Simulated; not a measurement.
# CdAs2: the cell at several levels of theory

An exercise on one series of results from a longer session: the logs are not shown, and one member is left open.

Program: an electronic-structure code. PAW datasets, plane waves, zero pressure. Spin-unpolarised throughout; all numbers are computed.

## The structure to begin with

Space group I4_122 (No. 98), tetragonal; conventional cell a = 8.038 Å, c = 4.726 Å, 25.44 Å³ an atom. Cd has 4 As at 2.72 Å; As has 2 As at 2.44 Å and 2 Cd at 2.72 Å.

Structure file:

```cif
data_structure
_symmetry_space_group_name_H-M 'I4_122'
_symmetry_Int_Tables_number 98
_cell_length_a 8.0381
_cell_length_b 8.0381
_cell_length_c 4.7256
_cell_angle_alpha 90.000
_cell_angle_beta 90.000
_cell_angle_gamma 90.000
_cell_volume 305.33
loop_
_atom_site_label
_atom_site_type_symbol
_atom_site_symmetry_multiplicity
_atom_site_Wyckoff_symbol
_atom_site_fract_x
_atom_site_fract_y
_atom_site_fract_z
_atom_site_occupancy
Cd1 Cd 4 a 0.00000 0.50000 0.25000 1
As1 As 8 f 0.93829 0.75000 0.62500 1
```

Set-up of the first run:

Contents of input.yaml:

```yaml
crystal:
  lattice:
    - [-4.0190588514, 4.0190588514, 2.3628173524]
    - [4.0190588514, -4.0190588514, 2.3628173524]
    - [4.0190588514, 4.0190588514, -2.3628173524]
  atoms:
    - { symbol: Cd, position: [0.75, 0.25, 0.5] }
    - { symbol: Cd, position: [0.0, 0.0, 0.0] }
    - { symbol: As, position: [0.375, 0.56329308, 0.68829308] }
    - { symbol: As, position: [0.31329308, 0.125, 0.68829308] }
    - { symbol: As, position: [0.875, 0.68670692, 0.31170692] }
    - { symbol: As, position: [0.43670692, 0.625, 0.31170692] }
kpoints:
  mp_grid: { grid: [6, 6, 6] }
hamiltonian:
  xc: pbe
scf:
  occupations: { method: fermi_dirac, width: 0.02 }
relax:
  f_tol: 0.005
  cell: {}
```

On the command line:

```bash
$ dft run input.yaml --threads 2 --pin off --max-ram 29491MiB --backend cpu --events-out ev --progress --plain --runs-dir out
```

Among the steps run: Relaxing with PBE; Relaxing with r2SCAN; PBEsol: cell and atoms; LDA: cell and atoms.

One of the session's tables, all rows but one given; the rest of the session is left out.

| level | a (Å) | c (Å) | volume (Å³/atom) |
| --- | --- | --- | --- |
| PBE | 8.140 | 4.759 | 26.283 |
| r2SCAN | ? | ? | ? |
| PBEsol | 7.950 | 4.667 | 24.578 |
| LDA | 7.852 | 4.613 | 23.705 |

Q: Estimate the row for r2SCAN from the others.

**Answer.** a (Å): 8.050; c (Å): 4.709; volume (Å³/atom): 25.430. In the column «a (Å)» it lies between PBEsol (7.950) and PBE (8.140).

Caveats from the session: The calculation is for a static lattice, without the thermal expansion and zero-point motion that a measured cell holds.

Wall time of the runs with 6 atoms in the input: PBE relaxation, 26 s; PBEsol relaxation, 41 s; LDA relaxation, 44 s; r2SCAN relaxation, 70 s. They ran on 2 threads of AMD EPYC 7R13 (Zen 3). The times give a sense of scale, and aren't a controlled comparison. The hosts were shared, so the times are rough. The program was a development build.
